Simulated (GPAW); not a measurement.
Input of a GPAW 26.7.0 run:

run.py

```python
from ase import Atoms
from ase.dft.bandgap import bandgap
from ase.io import write
from gpaw import GPAW, PW

atoms = Atoms(['Bi', 'Te', 'Te', 'Te'],
              cell=[[2.1583991894, 1.246152353, 8.2915284248],
                    [-2.1583991894, 1.246152353, 8.2915284248],
                    [0.0, -2.492304706, 8.2915284248]],
              scaled_positions=[[0.607435, 0.607435, 0.607435],
                                [0.19482, 0.19482, 0.19482],
                                [0.022723, 0.022723, 0.022723],
                                [0.776523, 0.776523, 0.776523]],
              pbc=True)

calc = GPAW(mode=PW(600),
            xc='TB09',
            kpts={'size': (6, 6, 6), 'gamma': True},
            occupations={'name': 'fermi-dirac', 'width': 0.05},
            nbands=29,
            convergence={'density': 1e-05, 'energy': 1e-05},
            eigensolver='cg',
            maxiter=150,
            txt='gpaw.txt')
atoms.calc = calc
energy = atoms.get_potential_energy()
calc.write('gs.gpw')
write('result.traj', atoms)
print('Fermi level:', round(calc.get_fermi_level(), 4), 'eV')
print(f'Gap: {bandgap(calc)[0]:.4f} eV, direct: {bandgap(calc, direct=True)[0]:.4f} eV')
```

Potentials or basis: GPAW PAW data sets for LDA (gpaw-data 1.2.1), pw.

Command:

```console
$ OMP_NUM_THREADS=1 python run.py
```

(1) Predict the band gap on the k mesh.

## Answers

(1) none (metal or under the smearing width).

Caveat: a model potential gives levels but no total energy; spin-orbit coupling is left out, which moves the levels of the heavy elements.

The TB-mBJ single point behind this (4 atoms in its input) took 15 min (wall time) on one thread of Arm Neoverse V2. The host was shared with other jobs, which can slow a run.
